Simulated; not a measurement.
Crystal: Mn2B.

```
Mn B
1.0
    -2.57400    2.57400    2.10400
     2.57400   -2.57400    2.10400
     2.57400    2.57400   -2.10400
Mn B
4 2
Direct
  0.83700 0.66300 0.50000
  0.33700 0.83700 0.17400
  0.16300 0.33700 0.50000
  0.66300 0.16300 0.82600
  0.75000 0.75000 0.00000
  0.25000 0.25000 0.00000
```

Base run:

```yaml
Program: an electronic-structure code
Functional: PBEsol
Potentials_or_basis: built-in PAW
Cutoff: "420 eV (not typed: the program's choice for these potentials)"
k_mesh: 7 × 7 × 7
Occupations: fermi-dirac, width 0.05 eV
Spin: collinear spin, ferromagnetic start
Starting_moments: "[4.0, 4.0, 4.0, 4.0, 0.0, 0.0] μB"
Fixed_moment: 16 μB
```

Its results: pressure 60.9 GPa; site moments Mn +3.40; B +0.11 μB; largest force 0.945 eV/Å.

Question: After a change of settings the same cell gave: pressure -19.2 GPa; site moments Mn +0.98; B -0.06 μB; largest force 0.126 eV/Å. Which change was it?
A. fixed moment from 16 μB to 8 μB; moments at the start from [4.0, 4.0, 4.0, 4.0, 0.0, 0.0] to [2.0, 2.0, 2.0, 2.0, 0.0, 0.0]
B. fixed moment from 16 μB to 4 μB; moments at the start from [4.0, 4.0, 4.0, 4.0, 0.0, 0.0] to [1.0, 1.0, 1.0, 1.0, 0.0, 0.0]
C. fixed moment from 16 μB to 12 μB; moments at the start from [4.0, 4.0, 4.0, 4.0, 0.0, 0.0] to [3.0, 3.0, 3.0, 3.0, 0.0, 0.0]
D. fixed moment from 16 μB to 32 μB; moments at the start from [4.0, 4.0, 4.0, 4.0, 0.0, 0.0] to [8.0, 8.0, 8.0, 8.0, 0.0, 0.0]

Answer: B.

Caveats: the total moment is fixed, so each spin has its own Fermi level; the PAW data sets come from PBE, with cores solved anew for the run's functional, which leaves a small shift of forces and pressure; the thresholds are loose for stress; the pressure on the cell as given is tens of GPa (some runs).

Time and hardware: 7 timed runs behind this (PBEsol single point; inputs of 6 atoms) needed 8.1 to 15 s of wall time each (median 9.4 s), on 2 threads of Intel Xeon Platinum 8488C (Sapphire Rapids). Launch command: `dft run input.yaml --threads 2 --pin off --max-ram 5632MiB --backend cpu --events-out ev --progress --plain --runs-dir out`. The hosts were shared with other jobs. The program was a development build.
